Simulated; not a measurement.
## TaS2: the effect of functional

TaS2:

```
Ta S
1.0
     3.28161    0.00000    0.00000
    -1.64081    2.84196    0.00000
     0.00000    0.00000    5.74037
Ta S
1 2
Direct
  0.00000 0.00000 0.00000
  0.66667 0.33333 0.75000
  0.33333 0.66667 0.25000
```

The cell isn't the ideal one: volume scaled by 0.94.

Alike in all runs:

```yaml
Program: an electronic-structure code
Task: single point
Potentials_or_basis: all-electron LAPW, scalar-relativistic
Cutoff: 273 eV (chosen from the basis error)
Basis_error_allowed: 0.002 eV/atom
k_mesh: 9 × 9 × 5
Occupations: fermi-dirac, width 0.05 eV
Spin: no spin polarisation
```

Q: One run gave: pressure 11.5 GPa; largest force 1.90 eV/Å. Which functional did it use?
A. r2SCAN
B. PBEsol
C. LDA

A: C.

```csv
functional,pressure (GPa),largest force (eV/Å)
LDA,11.5,1.90
PBEsol,14.8,2.14
r2SCAN,19.1,2.17
```

Caveats: forces of over 1 eV/Å show positions far from the minimum, so gaps and moduli don't describe the material at rest; this functional lacks dispersion, which binds the layers, so the pressure and a relaxed spacing across them are unreliable (some runs).

Wall time of the runs with 3 atoms in the input: LDA single point, 4.6 s; PBEsol single point, 4.7 s; r2SCAN single point, 5.5 s. They ran on 2 threads of AMD EPYC 9R45 (Zen 5). Each time covers all that its run computed. The hosts were shared, so the times are rough. The program was a development build.
